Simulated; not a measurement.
## A plane-wave run on KAlO2

input.yaml

```yaml
crystal:
  lattice:
    - [0.0, 3.940747, 3.940747]
    - [3.940747, 0.0, 3.940747]
    - [3.940747, 3.940747, 0.0]
  atoms:
    - { symbol: Al, position: [0.125, 0.125, 0.125] }
    - { symbol: Al, position: [0.875, 0.875, 0.875] }
    - { symbol: K, position: [0.375, 0.375, 0.375] }
    - { symbol: K, position: [0.625, 0.625, 0.625] }
    - { symbol: O, position: [0.0, 0.0, 0.0] }
    - { symbol: O, position: [0.5, 0.0, 0.0] }
    - { symbol: O, position: [0.0, 0.0, 0.5] }
    - { symbol: O, position: [0.0, 0.5, 0.0] }
  symmetry: { tolerance: 0.0003 }
kpoints:
  mp_grid: { grid: [8, 8, 8], shift: [0, 0, 0] }
  band_path:
    path:
      - [0.0, 0.0, 0.0]
      - [0.5, 0.0, 0.5]
      - [0.625, 0.25, 0.625]
      - [0.375, 0.375, 0.75]
      - [0.0, 0.0, 0.0]
      - [0.5, 0.5, 0.5]
      - [0.5, 0.25, 0.75]
      - [0.5, 0.0, 0.5]
    npoints: 8
magnetization:
  spin_polarized: false
scf:
  occupations: { method: fermi_dirac, width: 0.0648 }
  lower_state_search: "off"
  max_iter: 200
hamiltonian:
  pseudopotentials: { kind: paw }
  xc: lda
total_charge: -1
basis:
  ecutwfc: 420
  fft_grid_basis: typed
output:
  forces: true
  stress: true
  eigenvalues: true
  bader: true
  populations: true
  elf: true
  write_potential: true
  volumetric_format: npy
  dos:
    e_range: [-12, 8]
    de: 0.05
    projected: { site_lists: { Al: [Al], K: [K], O: [O] } }
checkpoint:
  read: saved_state
```

The saved state is an earlier solution for the same cell, perhaps on another mesh. 

Parts of the output:

```
Pseudopotentials: kind: paw
Pseudopotential: Al, paw, valence charge 3, recommended cutoff 420 eV (normal), Al.paw
Pseudopotential: K, paw, valence charge 9, recommended cutoff 420 eV (normal), K.paw
Pseudopotential: O, paw, valence charge 6, recommended cutoff 420 eV (normal), O.paw
Functional definition: SPW92
  exchange = slater_x
  correlation = pw_c
Crystal: 8 atoms, lattice volume = 122.396 Å³
Basis set: ecut = 420 eV, 2421 PW (Γ)
Bands: 33, of which v1, the nominal top of the filled ones, is band 25 counted from 1 (24 counted from 0)
Symmetry: 48 space group operations
Space group: Fd-3m (ITA 227), of the structure as read, at distance tolerance 1.5e-3 Å
k-points: 29 of 512
Initial density: read from a saved state, or passed on in memory by an earlier SCF of this step, an earlier step, the calling program or the single point that the run made first
Functional: x = slater, c = lda
SCF iter   1: F=—  Δρ=5.00e-4  dr2=1.16e-4
SCF iter   2: F=—  Δρ=2.76e-4  dr2=4.68e-5
SCF iter   3: F=—  Δρ=8.57e-5  dr2=9.43e-6
SCF iter   4: F=—  Δρ=4.01e-5  dr2=5.95e-7
SCF iter   5: F=-6241.1462 eV  Δρ=3.92e-6  dr2=6.17e-8
Free energy (F): -6241.1462 eV
Harris-Foulkes:  -6241.1462 eV  (|F-HF|=4.69e-8)
Internal energy: -6241.1307 eV  (E = F + TS)
E sigma→0 (E₀):  -6241.1384 eV
Entropy (-TS):   -0.0155 eV (-1.937 meV/atom)
Fermi energy:    9.1540 eV
--- Per-component energies (eV) ---
  E_band       = -249.9606
  E_kinetic    = 1281.0121
  E_local      = -2643.0050  (includes V_loc(G=0)·N_el)
  E_nonlocal   = 257.0005
  E_hartree    = 926.2141
  E_xc         = -647.8087
  E_vxc        = -775.3786  (∫ρ·V_xc dr)
  E_paw        = -2965.9154  (= ΣΔE_a)
  E_vpaw       = -222.0255  (= ΣTr[D̂ρ^β])
  E_aug_tail   = 0.0101  (compensation charges beyond the density's cutoff)
  E_ewald      = -2449.6527
  E_core_change = 1.0141  (= ΣΔE_core)
  E_smearing   = -0.0155  (= −TS)
  E_deformation_potential = -13.8171  (in the stress; not in F)
--- Stress (GPa, compression-positive) ---
        0.5787       0.0000       0.0000
        0.0000       0.5787       0.0000
        0.0000       0.0000       0.5787
  P = ⅓ Tr σ = 0.5787 GPa (5.787 kbar)
--- Löwdin populations: 8 sites ---
  site symbol       q [e]
     0     Al      1.9534
     1     Al      1.9534
     2      K      8.4119
     3      K      8.4119
     4      O      6.9617
     5      O      6.9617
     6      O      6.9617
     7      O      6.9617
  spilling = 0.0086 (of n_electrons = 49.0000)
--- Bader charges: 8 sites ---
  site symbol  charge [e]  shift [e]
     0     Al      2.4973     0.0033
     1     Al      2.4973     0.0033
     2      K      0.5970     0.0000
     3      K      0.5970     0.0000
     4      O     -1.7972     0.0017
     5      O     -1.7971     0.0017
     6      O     -1.7971     0.0017
     7      O     -1.7971     0.0017
```

Origin: a database entry at a rescaled volume. Caveats: odd electron count without spin polarisation, so a magnetic state may lie lower; charged cell with a uniform background.

Run time: the run behind this (8 atoms in its input) took 88 s on one thread (processor not recorded). The program was a development build.
